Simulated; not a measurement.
# BaAlGeH: an axial (c/a) deformation path

The task here is to estimate one member of a computed series from the others.

Computed with an electronic-structure code (DFT PBE, scalar-relativistic, plane waves, PAW, unless a step's input says otherwise).

## Starting point

Symmetry: P3m1, No. 156, trigonal system. Conventional cell: a = 4.345 Å, b = 4.345 Å, c = 5.216 Å, α = 90.00°, β = 90.00°, γ = 120.00°. Around Ba (site symmetry 3m) lie 3 H at 2.60 Å. Around Al (site symmetry 3m) lie 1 H at 1.73 Å. Ge (site symmetry 3m) has 3 Al at 2.55 Å as nearest neighbours. Around H (site symmetry 3m) lie 1 Al at 1.73 Å.

Coordinates:

```
Ba Al Ge H
1.0
     4.34484    0.00000    0.00000
    -2.17242    3.76274    0.00000
     0.00000    0.00000    5.21606
Ba Al Ge H
1 1 1 1
Direct
  0.00000 0.00000 0.00000
  0.66667 0.33333 0.53950
  0.33333 0.66667 0.45510
  0.66667 0.33333 0.87030
```

The structure comes from the Crystallography Open Database.

Set-up of the first run:

input.yaml

```yaml
crystal:
  lattice:
    - [4.3448392139, 0.0, 0.0]
    - [-2.172419607, 3.7627411346, 0.0]
    - [0.0, 0.0, 5.21606]
  atoms:
    - { symbol: Ba, position: [0.0, 0.0, 0.0] }
    - { symbol: Al, position: [0.6666666667, 0.3333333333, 0.5395] }
    - { symbol: Ge, position: [0.3333333333, 0.6666666667, 0.4551] }
    - { symbol: H, position: [0.6666666667, 0.3333333333, 0.8703] }
basis:
  ecutwfc: 420
kpoints:
  mp_grid: { grid: [6, 6, 4] }
hamiltonian:
  xc: pbe
scf:
  occupations: { method: gaussian, width: 0.1 }
output:
  forces: true
  stress: true
  eigenvalues: true
```

Steps of the session up to this table: Quick check of gap, pressure and forces; The reference: the undisturbed cell on the scan's mesh; ρ = 0.850; ρ = 1.200; ρ = 0.920; At ρ = 1.100; ρ = 0.960.

One table of the session follows, with a row left open; its other results are not shown here.

| ρ | ΔE (meV/atom) | pressure (GPa) | gap on the mesh (eV) |
| --- | --- | --- | --- |
| 0.850 | 87.9 | 0.4 | 0.49 |
| 0.920 | 22.1 | 0.4 | 0.72 |
| 0.960 | ? | ? | ? |
| 1.000 | 0.0 | 0.9 | 0.81 |
| 1.100 | 33.8 | 2.2 | 0.65 |
| 1.200 | 120.5 | 4.1 | 0.37 |

Estimate the missing values for ρ = 0.960.

Worked estimate for «ΔE (meV/atom)». A straight line through the neighbours (0.920, 22.1) and (1.000, 0.0) gives 22.1 + (0.0 − 22.1) × (0.960 − 0.920) / (1.000 − 0.920) = 11.1; a parabola fitted to 4 rows on both sides gives 5.1.

**Answer.** ΔE (meV/atom): 4.8; pressure (GPa): 0.6; gap on the mesh (eV): 0.75. In «ΔE (meV/atom)» the line misses by +6.3 and the parabola by +0.3.

Cost: 7 of the runs behind this (PBE single point; inputs of 4 atoms) took 1.8 to 16 s of wall time each (median 13 s), on one thread of AMD EPYC 9B45 (Zen 5), where recorded. Some hosts were shared, so the times are rough. The program was a development build.
